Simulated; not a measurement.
**Y2Ti2O7: field gradients at two levels of theory**

Cell: a computed structure from the Materials Project (it need not be an observed phase), taken as it stands.

Space group Fd-3m:1 (No. 227); a = 10.1018 Å.

| site | Wyckoff | site symmetry | x | y | z |
| --- | --- | --- | --- | --- | --- |
| Y | 16d | .-3m | 0.3750 | 0.3750 | 0.6250 |
| Ti | 16c | .-3m | 0.3750 | 0.3750 | 0.1250 |
| O9 | 8b | -43m | 0.2500 | 0.2500 | 0.7500 |
| O11 | 48f | 2.mm | 0.7500 | 0.5451 | 0.2500 |

One atom of each set is listed; the run and its k-mesh use a cell of 22 atoms with edges of 7.14, 7.14, 7.14 Å.

First run. Computed with an electronic-structure code: DFT, PBE, plane waves and PAW, scalar-relativistic, 420 eV cutoff, Γ-centred 4×4×4 k-points, Fermi–Dirac smearing 0.02 eV.

```
site  V_zz (10²¹ V/m²)     η
   Y            -13.00  0.00
  Ti              4.50  0.00
 O11              1.05  0.75
```

Second run. The same atoms and settings, except that spin–orbit coupling is included (fully relativistic PAW files).

Question: What does the second run give?

Answer: 

```tsv
site	V_zz	η	change of V_zz
Y	-13.01	0.00	-0.01
Ti	4.50	0.00	0.00
O11	1.05	0.75	0.00
```

No V_zz moves by more than 0.01. Sites without a gradient aren't listed.

Of two timed runs behind this (inputs of 22 atoms), the shorter took 11 s of wall time and the longer 93 s, on one thread of AMD EPYC 9R45 (Zen 5). Launch command: `dft run input.yaml --threads 1 --pin off --max-ram 2560MiB --backend cpu --events-out ev --progress --plain --runs-dir out`. The hosts were shared, and the program was a development build.
